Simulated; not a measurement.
The system is MnRh.

```
Rh Mn
1.0
     3.04400    0.00000    0.00000
     0.00000    3.04400    0.00000
     0.00000    0.00000    3.04400
Rh Mn
1 1
Direct
  0.50000 0.50000 0.50000
  0.00000 0.00000 0.00000
```

A run of the program on this cell left the log below. Logs are shortened: lines on timing, memory, paths and dates and some standing lists are left out, and cuts for length are marked.

```text
Warning: output.stress: scf.convergence.dr2_threshold = 1e-7 eV (the SCF's general default) is looser than the 2e-10 eV advised for a printed stress (1e-10 eV for each atom of the cell: 2). What an SCF threshold leaves in a stress goes as its square root, and in the free energy as the threshold itself, and one threshold admits the most on a small cell: of the crystals measured, under no hybrid functional and no lock of the moments, on runs that ended without the residual-converged pass, on stresses that held no estimate of that error, the worst erred by over 100 MPa in a component at 1e-7 eV an atom and by under 5 at 1e-10. Set scf.convergence.dr2_threshold to 2e-10 eV or tighter. The threshold is an SCF's pass mark: one that does not reach it within its budget of iterations ends unconverged, or closes short of it on a stop that the run arms, and scf.convergence.dr2_threshold's page says what that costs each kind of run
Warning: RAYON_NUM_THREADS=2 ignored (pool sized by the plan → 2); use --threads N
Engine: dft, x86_64-unknown-linux-gnu
Pseudopotentials: kind: paw
Pseudopotential: Rh, paw, valence charge 17, recommended cutoff 420 eV (normal), Rh.paw
Pseudopotential: Mn, paw, valence charge 15, recommended cutoff 420 eV (normal), Mn.paw
Functional definition: PBE
  parameter kappa = 0.804
  parameter beta = 0.06672455060314922
  exchange = pbe_x(kappa = kappa, mu = beta*pi^2/3)
  correlation = pbe_c(beta = beta)
Crystal: 2 atoms, lattice volume = 28.206 Å³
Basis set: ecut = 420 eV, 515 PW (Γ), exchange–correlation on 48×48×48 points (8 copies of the dense FFT grid, shifted against one another)
Bands: 23, of which v1, the nominal top of the filled ones, is band 16 counted from 1 (15 counted from 0)
Symmetry: 48 space group operations
Space group: Pm-3m (ITA 221), of the structure as read, at distance tolerance 3.0e-5 Å
Magnetic group: BNS 221.92 (UNI 1594), of the structure as read, at distance tolerance 3.0e-5 Å
k-points: 20 of 343
Non-local potential: Rh, projectors of the file, l = 0: 3, l = 1: 2, l = 2: 2, l = 3: 1
Non-local potential: Mn, projectors of the file, l = 0: 3, l = 1: 2, l = 2: 3, l = 3: 1
PAW form: soft (Blöchl's): semilocal exchange-correlation on the pseudo side does not see the compensation charge
PAW one-centre angular grid: Rh, 590 points (default); XC on 64 Gauss nodes
PAW one-centre angular grid: Mn, 590 points (default); XC on 64 Gauss nodes
Initial density: superposition of atomic densities (chi_scale 0.1, normalization cell)
Starting moments: Σ|m| = 4.6 μB on 2 of 2 sites
[... 16 lines left out ...]
Stability checked in part: among states of this total moment the steps that led to this state did not find it unstable. No probe was made; neither looks for a lower state of another moment (fixed_total_moment; see scf.lower_state_search)
Magnetization: 4.6000 μB (18.3000 up, 13.7000 down)
Absolute magnetization: 4.6087 μB (∫|ρ↑−ρ↓|, with the PAW one-centre terms)
Spin contamination: 0.0776 ħ² per cell (⟨S²⟩ above its minimum at these occupations)
Per-site moments (μB) at R_I (Å): [(0.7389971342241352, 1.0874247982619303), (3.6509110449285678, 1.0874247982619303)]
Free energy (F): -10301.911106 eV
Harris-Foulkes:  -10301.911106 eV  (|F-HF|=3.35e-8)
Internal energy: -10301.893953 eV  (E = F + TS)
E sigma→0 (E₀):  -10301.902530 eV
Entropy (-TS):   -0.017153 eV (-8.576 meV/atom)
Fermi energy:    18.089057 (↑ 18.478586, ↓ 17.699528) eV
--- Per-component energies (eV) ---
  E_band       = -329.979800
  E_kinetic    = 875.128089
  E_local      = -3465.423712  (includes V_loc(G=0)·N_el)
  E_nonlocal   = 602.715852
  E_hartree    = 1327.335705
  E_xc         = -334.536586
  E_vxc        = -422.629067  (∫ρ·V_xc dr)
  E_paw        = -4890.343997  (= ΣΔE_a)
  E_vpaw       = -574.441563  (= ΣTr[D̂ρ^β])
  E_aug_tail   = 0.000861  (compensation charges beyond the density's cutoff)
  E_ewald      = -4416.770166
  E_smearing   = -0.017153  (= −TS)
  E_closure    = -0.000000  (closes the sum)
  Σ components = -10301.911106   (vs F -10301.911106, Δ=0.00e0)
--- Forces (eV/Å), atoms counted from 1 ---
  atom   1  Rh     0.00000000     0.00000000    -0.00000000
  atom   2  Mn    -0.00000000    -0.00000000     0.00000000
  max |Σ_I F_I| component: 8.41e-30 eV/Å
--- Stress (GPa, compression-positive) ---
        2.023665       0.000000       0.000000
        0.000000       2.023665       0.000000
        0.000000       0.000000       2.023665
  P = ⅓ Tr σ = 2.0237 GPa (20.237 kbar)
--- Band table (eV; the first three rows and the last of 40) ---
  k-point 0 ↑: bands = ["-62.4927", "-60.0939", "-31.2161", "-31.2161", "-31.2161", "-27.9504", "-27.9504", "-27.9504", "10.4322", "13.0856", "13.0856", "15.7257", "15.7257", "15.7257", "17.2519", "17.2519", "18.6380", "18.6380", "18.6380", "26.8329", "26.8329", "26.8329", "33.9837"]
  k-point 1 ↑: bands = ["-62.4918", "-60.0930", "-31.2233", "-31.2141", "-31.2141", "-27.9729", "-27.9506", "-27.9506", "10.8220", "13.2656", "13.3110", "15.7254", "15.7254", "15.8519", "17.0266", "17.3398", "18.1985", "18.1985", "18.4836", "25.0736", "27.7042", "27.7042", "33.6336"]
  k-point 2 ↑: bands = ["-62.4896", "-60.0908", "-31.2396", "-31.2096", "-31.2096", "-28.0231", "-27.9510", "-27.9510", "11.8831", "13.7794", "13.8195", "15.7796", "15.7796", "16.2081", "16.4086", "17.3158", "17.3158", "17.5802", "18.0643", "22.1250", "29.8456", "29.8456", "32.9439"]
  k-point 19 ↓: bands = ["-59.4724", "-58.4775", "-27.4902", "-27.4506", "-27.4506", "-27.3016", "-27.3016", "-27.2614", "14.7134", "14.8816", "14.8816", "17.4606", "17.4606", "17.5140", "19.1578", "19.1578", "21.1124", "21.1124", "25.3063", "26.9685", "26.9685", "27.6954", "29.1127"]
```

What input gives this log?

Single point with PBE, collinear spin, ferromagnetic start. The files as run (others can give the same):

input.yaml
```yaml
crystal:
  lattice:
    - [3.044, 0.0, 0.0]
    - [0.0, 3.044, 0.0]
    - [0.0, 0.0, 3.044]
  atoms:
    - { symbol: Rh, position: [0.5, 0.5, 0.5], spin: 0.6 }
    - { symbol: Mn, position: [0.0, 0.0, 0.0], spin: 4.0 }
hamiltonian:
  xc: pbe
  pseudopotentials: { kind: paw }
magnetization:
  spin_polarized: true
  initial_magnetization: 4.6
  spin_locking: { lock_magnetization: hard }
kpoints:
  mp_grid: { grid: [7, 7, 7] }
scf:
  occupations: { method: fermi_dirac, width: 0.05 }
  lower_state_search: "off"
output:
  forces: true
  stress: true
  eigenvalues: true
```

Potentials or basis: built-in PAW.
The run is started by
```bash
$ dft run input.yaml --threads 2 --pin off --max-ram 5632MiB --backend cpu --events-out ev --progress --plain --runs-dir out
```

Caveat: the total moment is fixed, so each spin has its own Fermi level; the thresholds are loose for stress.

A run of the PBE single point behind this (2 atoms in its input) needed 1.4 s of wall time on 2 threads of Arm Neoverse V1, with a peak memory of 0.28 GiB. The host was shared, and the program was a development build.
